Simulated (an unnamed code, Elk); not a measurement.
# What spin–orbit coupling does to the bands of NbRu

```yaml
crystal:
  lattice:
    - [3.18400, 0.00000, 0.00000]
    - [0.00000, 3.18400, 0.00000]
    - [0.00000, 0.00000, 3.18400]
  atoms:
    - { symbol: Nb, position: [0.00000, 0.00000, 0.00000] }
    - { symbol: Ru, position: [0.50000, 0.50000, 0.50000] }
```

Atom numbers follow the list: Nb1, Ru2.

The conventional cell has a = 3.184 Å, b = 3.184 Å, c = 3.184 Å, α = 90.00°, β = 90.00°, γ = 90.00°. Around Nb (atom 1) lie 8 Ru at 2.76 Å. Ru (atom 2) has 8 Nb at 2.76 Å as nearest neighbours.

The cell is COD entry 1523398, as deposited and not checked against the literature; nothing was relaxed.

Spin polarisation is left out, and whether a magnetic state lies lower isn't shown here.

All numbers are computed: DFT, PBE, all-electron APW+lo, Dirac cores, scalar-relativistic bands (Elk 11.2.3 with local patches); DFT, PBE, all-electron APW+lo, Dirac cores, scalar-relativistic bands with second-variational spin-orbit coupling (Elk 11.2.3 with local patches).

Settings: a Γ-centred 9×9×9 k mesh, Fermi–Dirac smearing of 0.0544 eV, R·Kmax = 8 on the mean sphere radius, lmax = 10, no spin polarisation; the unnamed code's LAPW agrees with Elk's plain run of this crystal in finding no gap (where the two part, Elk's levels and gaps are left out).

Levels between -8 and 5 eV, each run counted from its own valence-band top where it has a gap, else its Fermi level. Scalar levels are listed once for both spins; with the coupling every spinor state is counted. Levels near the edges of the range can cross them.

**Question.** At Γ (0.000, 0.000, 0.000) the scalar-relativistic levels are -7.55, -5.64 (×2), -2.28 (×3), 0.80 (×2), 3.35 (×3). What are they with spin–orbit coupling?

**Answer.** -7.55 (×2), -5.65 (×4), -2.35 (×4), -2.16 (×2), 0.81 (×4), 3.28 (×4), 3.47 (×2).

**Question.** At R (0.500, 0.500, 0.500) the scalar-relativistic levels are -3.43 (×3), -2.87 (×3), -0.19 (×2), 3.31 (×2). What are they with spin–orbit coupling?

**Answer.** -3.45 (×2), -3.44 (×4), -2.97 (×2), -2.81 (×4), -0.19 (×4), 3.31 (×4).

**Question.** At M (0.500, 0.500, 0.000) the scalar-relativistic levels are -5.69, -5.50, -3.90 (×2), -0.26, 0.08, 1.03 (×2), 1.30, 3.18, 3.71 (×2). What are they with spin–orbit coupling?

**Answer.** -5.69 (×2), -5.51 (×2), -3.94 (×2), -3.88 (×2), -0.27 (×2), 0.08 (×2), 1.03 (×4), 1.31 (×2), 3.17 (×2), 3.72 (×4).

Wall time of the runs with 2 atoms in the input: unnamed code, 25 s on one thread (processor not recorded). Time covers all that its run computed. The unnamed code was a development build.
